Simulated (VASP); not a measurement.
# TaSe2 (P-3m1) in VASP: further runs

One crystal, TaSe2, is run at these levels: r2SCAN; tasks: electric field gradients.

All numbers are computed with VASP 6.6.1; they aren't measurements. Logs are shortened: lines on timing, memory, paths and dates and some standing lists are left out, and cuts for length are marked.

## 1. The crystal as given

The structure is trigonal, space group P-3m1 (No. 164). The conventional cell has a = 3.510 Å, b = 3.510 Å, c = 6.600 Å, α = 90.00°, β = 90.00°, γ = 120.00°. Ta (site symmetry -3m) is surrounded by 6 Se at 2.60 Å. Se (site symmetry 3m) has 3 Ta at 2.60 Å as nearest neighbours.

The cell is a database's computed one.

## 2. Electric field gradients, r2SCAN

POSCAR reads:

```
TaSe2
1.0
    3.5098476785      0.0000000000      0.0000000000
   -1.7549238393      3.0396172530      0.0000000000
    0.0000000000      0.0000000000      6.5995988500
Ta Se
1 2
Direct
    0.0000000000      0.0000000000      0.0000000000
    0.6666666667      0.3333333333      0.7533927300
    0.3333333333      0.6666666667      0.2466072700
```

INCAR.step1 reads:

```
SYSTEM = TaSe2
PREC     = Accurate       ! precision mode
ENCUT    = 520            ! plane-wave cutoff, eV
ISMEAR   = -1             ! smearing method
SIGMA    = 0.05           ! smearing width, eV
LREAL    = .False.        ! projectors in reciprocal space
LASPH    = .True.         ! aspherical terms in the spheres
NELM     = 100            ! most SCF steps
NBANDS   = 18             ! bands
GGA      = PE             ! functional
ALGO     = Normal         ! electronic algorithm
EDIFF    = 1E-4           ! SCF threshold, eV
LWAVE    = .True.         ! write WAVECAR
LCHARG   = .False.        ! write CHGCAR
```

INCAR.step2 reads:

```
SYSTEM = TaSe2
PREC     = Accurate       ! precision mode
ENCUT    = 520            ! plane-wave cutoff, eV
EDIFF    = 1E-8           ! SCF threshold, eV
ISMEAR   = -1             ! smearing method
SIGMA    = 0.05           ! smearing width, eV
LREAL    = .False.        ! projectors in reciprocal space
LASPH    = .True.         ! aspherical terms in the spheres
NELM     = 100            ! most SCF steps
ALGO     = Normal         ! electronic algorithm
ISIF     = 2              ! what is computed and relaxed
LWAVE    = .False.        ! write WAVECAR
LCHARG   = .False.        ! write CHGCAR
METAGGA  = R2SCAN         ! meta-GGA
LMIXTAU  = .True.       
LEFG     = .True.       
NBANDS   = 18             ! bands
ISTART   = 1
```

KPOINTS reads:

```
Automatic mesh
0
Gamma
  11 11 5
  0 0 0
```

Potentials or basis: VASP PAW PBE potentials, release 64 (Ta_pv, Se).

Run with:

```
cat potpaw_PBE.64/Ta_pv/POTCAR potpaw_PBE.64/Se/POTCAR > POTCAR
cp INCAR.step1 INCAR
mpirun -np 1 vasp_std > vasp.out
cp INCAR.step2 INCAR
mpirun -np 1 vasp_std > vasp.out
```

OUTCAR:

```text
SYSTEM = TaSe2
   PREC = Accurate
   ENCUT = 520
   EDIFF = 1E-8
   ISMEAR = -1
   LREAL = .False.
   LASPH = .True.
   NELM = 100
   ISIF = 2
   METAGGA = R2SCAN
   ISTART = 1

 ion  position               nearest neighbor table
   1  0.000  0.000  0.000-   2 2.60   3 2.60   2 2.60   3 2.60   2 2.60   3 2.60
   2  0.667  0.333  0.753-   1 2.60   1 2.60   1 2.60
   3  0.333  0.667  0.247-   1 2.60   1 2.60   1 2.60

  LATTYP: Found a hexagonal cell.
 ALAT       =     3.5098476785
 C/A-ratio  =     1.8803091913

  Lattice vectors:

 A1 = (   3.5098476785,   0.0000000000,   0.0000000000)
 A2 = (  -1.7549238393,   3.0396172530,   0.0000000000)
 A3 = (   0.0000000000,   0.0000000000,   6.5995988500)

Analysis of symmetry for initial positions (statically):
=====================================================================
 Subroutine PRICEL returns:
 Original cell was already a primitive cell.

 Routine SETGRP: Setting up the symmetry group for a
 hexagonal supercell.

 Subroutine GETGRP returns: Found 12 space group operations
 (whereof 12 operations were pure point group operations)
 out of a pool of 24 trial point group operations.

The static configuration has the point symmetry D_3d.

Analysis of symmetry for dynamics (positions and initial velocities):
=====================================================================
 Subroutine PRICEL returns:
 Original cell was already a primitive cell.

 Routine SETGRP: Setting up the symmetry group for a
 hexagonal supercell.

 Subroutine GETGRP returns: Found 12 space group operations
 (whereof 12 operations were pure point group operations)
 out of a pool of 24 trial point group operations.

The dynamic configuration has the point symmetry D_3d.

 Subroutine INISYM returns: Found 12 space group operations
 (whereof 12 operations are pure point group operations),
 and found     1 'primitive' translations

----------------------------------------------------------------------------------------

                                     Primitive cell

  volume of cell :      70.4084

  direct lattice vectors                    reciprocal lattice vectors
     3.509847678  0.000000000  0.000000000     0.284912649  0.164494395  0.000000000
    -1.754923839  3.039617253  0.000000000     0.000000000  0.328988789  0.000000000
     0.000000000  0.000000000  6.599598850     0.000000000  0.000000000  0.151524361

  length of vectors
     3.509847678  3.509847679  6.599598850     0.328988789  0.328988789  0.151524361

  position of ions in fractional coordinates (direct lattice)
     0.000000000  0.000000000  0.000000000
     0.666666667  0.333333333  0.753392730
     0.333333333  0.666666667  0.246607270

  ion indices of the primitive-cell ions
   primitive index   ion index
                 1           1
                 2           2
                 3           3

----------------------------------------------------------------------------------------

 KPOINTS: Automatic mesh

Automatic generation of k-mesh.
 Grid dimensions read from file:
 generate k-points for:   11   11    5

 Generating k-lattice:

  Cartesian coordinates                     Fractional coordinates (reciprocal lattice)
     0.025901150  0.014954036  0.000000000     0.090909091  0.000000000  0.000000000
     0.000000000  0.029908072  0.000000000     0.000000000  0.090909091  0.000000000
     0.000000000  0.000000000  0.030304872     0.000000000  0.000000000  0.200000000

  Length of vectors
     0.029908072  0.029908072  0.030304872

  Shift w.r.t. Gamma in fractional coordinates (k-lattice)
     0.000000000  0.000000000  0.000000000

 Subroutine IBZKPT returns following result:
 ===========================================

 Found     68 irreducible k-points:

 Following reciprocal coordinates:
            Coordinates               Weight
  0.000000  0.000000  0.000000      1.000000
  0.090909  0.000000  0.000000      6.000000
  0.181818  0.000000  0.000000      6.000000
  0.272727  0.000000  0.000000      6.000000
  0.363636  0.000000  0.000000      6.000000
  0.454545  0.000000  0.000000      6.000000
[... 16 lines left out ...]
  0.000000  0.272727  0.200000      6.000000
  0.363636  0.000000  0.200000      6.000000
 [... further k-points ...]
   k-points           NKPTS =     68   k-points in BZ     NKDIM =     68   number of bands    NBANDS=     18
   number of dos      NEDOS =    301   number of ions     NIONS =      3
   total plane-waves  NPLWV =  39200
   dimension x,y,z NGX =    28 NGY =   28 NGZ =   50
   dimension x,y,z NGXF=    56 NGYF=   56 NGZF=  100
   ions per type =               1   2
   NGX,Y,Z   is equivalent  to a cutoff of  13.26, 13.26, 12.60 a.u.
   NGXF,Y,Z  is equivalent  to a cutoff of  26.52, 26.52, 25.19 a.u.
 SYSTEM =  TaSe2
   PREC   = accura    normal or accurate (medium, high low for compatibility)
   ISTART =      1    job   : 0-new  1-cont  2-samecut
   ICHARG =      0    charge: 1-file 2-atom 10-const
   ISPIN  =      1    spin polarized calculation?
   LNONCOLLINEAR =      F non collinear calculations
   LSORBIT =      F    spin-orbit coupling
   LASPH  =      T    aspherical Exc in radial PAW
   ENCUT  =  520.0 eV  38.22 Ry    6.18 a.u.   6.53  6.53 12.27*2*pi/ulx,y,z
   NELM   =    100;   NELMIN=  2; NELMDL=  0     # of ELM steps
   EDIFF  = 0.1E-07   stopping-criterion for ELM
   LREAL  =      F    real-space projection
   EDIFFG = 0.1E-06   stopping-criterion for IOM
   NSW    =      0    number of steps for IOM
   IBRION =     -1    ionic relax: 0-MD 1-quasi-New 2-CG
   NFREE  =      0    steps in history (QN), initial steepest desc. (CG)
   ISIF   =      2    stress and relaxation
   ISYM   =      2    0-nonsym 1-usesym 2-fastsym
   POTIM  = 0.5000    time-step for ionic-motion
   TEBEG  =    0.0;   TEEND  =   0.0 temperature during run
   PSTRESS=    0.0 pullay stress
   NELECT =      23.0000    total number of electrons
   NUPDOWN=      -1.0000    fix difference up-down
   EMIN   =  10.00;   EMAX   =-10.00  energy-range for DOS
   EFERMI =   0.00;   METHOD = LEGACY
   ISMEAR =    -1;   SIGMA  =   0.05  broadening in eV -4-tet -1-fermi 0-gaus
   EFERMI_NEDOS =   21; number of points for ismear=-14 and -15
   IALGO  =     38    algorithm
   IMIX   =      4    mixing-type and parameters
     AMIX     =   0.40;   BMIX     =  1.00
     AMIX_MAG =   1.60;   BMIX_MAG =  1.00
  volume/ion in A,a.u.               =      23.47       158.38
  Fermi-wavevector in a.u.,A,eV,Ry     =   1.127481  2.130630 17.295906  1.271213
  Thomas-Fermi vector in A             =   2.264167
   LORBIT       =      0    0 simple, 1 ext, 2 COOP (PROOUT), +10 PAW based schemes
   METAGGA = R2SCAN    functional components
   LHFCALC =     F    Hartree Fock is set to
   AEXX    =    0.0000 exact exchange contribution
   IVDW    =     0    specifies the selected vdW correction
   LEPSILON=     F    determine dielectric tensor
   LRPA    =     F    only Hartree local field effects (RPA)
 non-spin polarized calculation
  energy-cutoff  :      520.00
  volume of cell :       70.41
 maximum number of plane-waves:      1926
 NGX is ok and might be reduce to    28
   NGX = 13   NGY = 13   NGZ = 25

 number of electron      22.9999998 magnetization

 Free energy of the ion-electron system (eV)
  ---------------------------------------------------
  ext. energy  EPLUGINS =         0.00000000
  ---------------------------------------------------
  free energy    TOTEN  =       -79.92364777 eV

  energy without entropy =      -79.91272218  energy(sigma->0) =      -79.91818498

 E-fermi :   4.0530     XC(G=0): -10.4659

 val. band max:        4.0292897433   @ k =   0.0000   0.0000   0.0000
 cond. band min:       4.0635383686   @ k =   0.0909   0.0909   0.0000
 fundamental gap:      0.0342486253
 Fermi energy:         4.0530439859

 k-point     1 :       0.0000    0.0000    0.0000
  band No.  band energies     occupation
      1     -32.7134      2.00000
      2     -32.7134      2.00000
      3     -32.6653      2.00000
      4     -11.3669      2.00000
      5      -9.9341      2.00000
      6      -2.6437      2.00000
[... 10 lines left out ...]
     17       8.8410      0.00000
     18       9.6866      0.00000

 k-point     2 :       0.0909    0.0000    0.0000
  band No.  band energies     occupation
      1     -32.7279      2.00000
      2     -32.7167      2.00000
      3     -32.6623      2.00000
      4     -11.2567      2.00000
      5      -9.9117      2.00000
      6      -2.4985      2.00000
[... 10 lines left out ...]
     17       9.4143      0.00000
     18      10.4101      0.00000

 k-point     3 :       0.1818    0.0000    0.0000
  band No.  band energies     occupation
      1     -32.7666      2.00000
      2     -32.7257      2.00000
      3     -32.6542      2.00000
      4     -10.9456      2.00000
      5      -9.8496      2.00000
      6      -2.0888      2.00000
[... 412 lines left out ...]
 k-point    23 :       0.0000    0.2727    0.2000
  band No.  band energies     occupation
      1     -32.8169      2.00000
      2     -32.7374      2.00000
      3     -32.6435      2.00000
      4     -10.4794      2.00000
      5      -9.7816      2.00000
      6      -1.6446      2.00000
[... 10 lines left out ...]
     17      10.0298      0.00000
     18      10.9026      0.00000

 k-point    24 :       0.3636    0.0000    0.2000
  band No.  band energies     occupation
      1     -32.8626      2.00000
      2     -32.7482      2.00000
      3     -32.6337      2.00000
      4      -9.9981      2.00000
      5      -9.7054      2.00000
      6      -1.8607      2.00000
[... 10 lines left out ...]
     17       9.8075      0.00000
     18      10.5964      0.00000

 [... further k-points ...]

------------------------ aborting loop because EDIFF is reached ----------------------------------------

  FORCE on cell =-STRESS in cart. coord.  units (eV):
  Direction    XX          YY          ZZ          XY          YZ          ZX
  --------------------------------------------------------------------------------------
  -------------------------------------------------------------------------------------
  Total        0.0239730      0.0239730      0.0134670     -0.0000000      0.0000000      0.0000000
  in kB        0.5455164      0.5455164      0.3064469     -0.0000000      0.0000000      0.0000000
  external PRESSURE =       0.4658266 kB  Pullay stress =       0.0000000 kB

 VOLUME and BASIS-vectors are now :
 -----------------------------------------------------------------------------
  energy-cutoff  :      520.00
  volume of cell :       70.41
      direct lattice vectors                 reciprocal lattice vectors
     3.509847678  0.000000000  0.000000000     0.284912649  0.164494395  0.000000000
    -1.754923839  3.039617253  0.000000000     0.000000000  0.328988789  0.000000000
     0.000000000  0.000000000  6.599598850     0.000000000  0.000000000  0.151524361

 POSITION                                       TOTAL-FORCE (eV/Angst)
 -----------------------------------------------------------------------------------
      0.00000      0.00000      0.00000        -0.000000      0.000000      0.000000
      1.75492      1.01321      4.97209         0.000000     -0.000000     -0.013734
     -0.00000      2.02641      1.62751        -0.000000      0.000000      0.013734
 -----------------------------------------------------------------------------------
    total drift:                               -0.000000      0.000000      0.000000

  FREE ENERGIE OF THE ION-ELECTRON SYSTEM (eV)
  ---------------------------------------------------
  free  energy   TOTEN  =       -79.9236477730 eV

  energy  without entropy=      -79.9127221849  energy(sigma->0) =      -79.91818498

 Electric field gradients (V/A^2)
---------------------------------------------------------------------
 ion       V_xx      V_yy      V_zz      V_xy      V_xz      V_yz
---------------------------------------------------------------------
   1      67.434    67.434  -134.868    -0.000     0.000    -0.000
   2      12.048    12.048   -24.096     0.000    -0.000     0.000
   3      12.048    12.048   -24.096     0.000    -0.000     0.000
---------------------------------------------------------------------

 Electric field gradients after diagonalization (V/A^2)
 (convention: |V_zz| > |V_xx| > |V_yy|)
----------------------------------------------------------------------
 ion       V_xx      V_yy      V_zz     asymmetry (V_yy - V_xx)/ V_zz
----------------------------------------------------------------------
   1      67.435    67.434  -134.868       0.000
   2      12.048    12.048   -24.096       0.000
   3      12.048    12.048   -24.096       0.000
----------------------------------------------------------------------

           NMR quadrupolar parameters

 Cq : quadrupolar parameter    Cq=e*Q*V_zz/h
 eta: asymmetry parameters     (V_yy - V_xx)/ V_zz
 Q  : nuclear electric quadrupole moment in mb (millibarn)
----------------------------------------------------------------------
 ion       Cq(MHz)       eta       Q (mb)
----------------------------------------------------------------------
   1      -0.326       0.000       1.000
   2      -0.058       0.000       1.000
   3      -0.058       0.000       1.000
----------------------------------------------------------------------
```

Wall time 3.2 min (1 thread of Intel Xeon 6975P-C (Granite Rapids), shared host); peak memory 0.25 GiB.

Results:

| Property | Result |
| --- | --- |
| Free energy | -79.9236 eV |
| Pressure | 0.0 GPa |
| Largest force | 0.014 eV/Å |
| Band gap on the k mesh | none (metal or under the smearing width) |

Forces on the atoms (eV/Å):
```
Ta   0.000  0.000  0.000
Se   0.000  0.000 -0.014
Se   0.000  0.000  0.014
```

Levels at points of the mesh, in eV from the Fermi level:
```tsv
k point	band 9	band 10	band 11	band 12	band 13	band 14	band 15	band 16
(0.00, 0.00, 0.00)	-1.58	-0.35	-0.35	-0.02	0.11	0.11	3.92	3.92
```

Electric field gradients, principal values (V/Å²):
| atom | Vxx | Vyy | Vzz |
| --- | --- | --- | --- |
| 1 Ta | 67.434 | 67.435 | -134.868 |
| 2 Se | 12.048 | 12.048 | -24.096 |
| 3 Se | 12.048 | 12.048 | -24.096 |

Caveat: the PAW data sets were made with another functional, which shifts forces and pressure a little.

[end of part 1 of 2]
